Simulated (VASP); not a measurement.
Crystal: Ba2IrO4.

```
Ba Ir O
1.0
    -2.01654    2.01654    6.71838
     2.01654   -2.01654    6.71838
     2.01654    2.01654   -6.71838
Ba Ir O
2 1 4
Direct
  0.35491 0.35491 0.00000
  0.64509 0.64509 0.00000
  0.00000 0.00000 0.00000
  0.50000 0.00000 0.50000
  0.15421 0.15421 0.00000
  0.84579 0.84579 0.00000
  0.00000 0.50000 0.50000
```

The cell is a database's computed one.

```yaml
Program: VASP 6.6.1
Task: relaxation of cell and atoms
Functional: RPBE
Potentials_or_basis: VASP PAW PBE potentials, release 64 (Ba_sv, Ir, O)
Cutoff: 600 eV
k_mesh: 14 × 14 × 14
Occupations: methfessel-paxton, width 0.1 eV
Spin: no spin polarisation
```

At the start: pressure 6.0 GPa; volume 15.61 Å³/atom.

**Question.** How do energy, volume and symmetry change on relaxing?

**Answer.** Over 11 steps the energy falls by 13.4 meV/atom and the volume is 16.39 Å³/atom (+5.0 %); space group I4/mmm (No. 139, to 0.05 Å).

The path:
| step | energy change (eV) | largest force (eV/Å) | pressure (GPa) | volume (Å³) |
| --- | --- | --- | --- | --- |
| 1 | 0.0000 | 0.2483 | 5.97 | 109.28 |
| 2 | -0.0307 | 0.3791 | -3.97 | 118.73 |
| 3 | -0.0907 | 0.1240 | 0.05 | 114.31 |
| 4 | -0.0907 | 0.1176 | 0.15 | 114.21 |
| 5 | -0.0925 | 0.0679 | 0.12 | 114.37 |
| 6 | -0.0931 | 0.0340 | 0.10 | 114.54 |
| 7 | -0.0937 | 0.0125 | -0.09 | 114.78 |
| 8 | -0.0937 | 0.0195 | -0.14 | 114.84 |
| 9 | -0.0938 | 0.0132 | 0.08 | 114.66 |
| 10 | -0.0938 | 0.0108 | 0.01 | 114.72 |
| 11 | -0.0938 | 0.0035 | 0.02 | 114.73 |

Final structure:
```
CELL_PARAMETERS angstrom
-2.04851 2.04851 6.83509
2.04851 -2.04851 6.83509
2.04851 2.04851 -6.83509
ATOMIC_POSITIONS crystal
Ba 0.35576 0.35576 0.00000
Ba 0.64424 0.64424 0.00000
Ir 0.00000 0.00000 0.00000
O 0.50000 0.00000 0.50000
O 0.15368 0.15368 0.00000
O 0.84632 0.84632 0.00000
O 0.00000 0.50000 0.50000
```

Caveat: the PAW data sets were made with another functional, which shifts forces and pressure a little; an odd number of electrons without spin polarisation forces a metal; a magnetic or distorted state may lie lower.

Cost: the RPBE cell relaxation behind this (7 atoms in its input) took 70 min of wall time on 2 MPI ranks of Intel Xeon 6975P-C (Granite Rapids). The command was `mpirun -np 2 vasp_std > vasp.out`. The host was shared with other jobs.
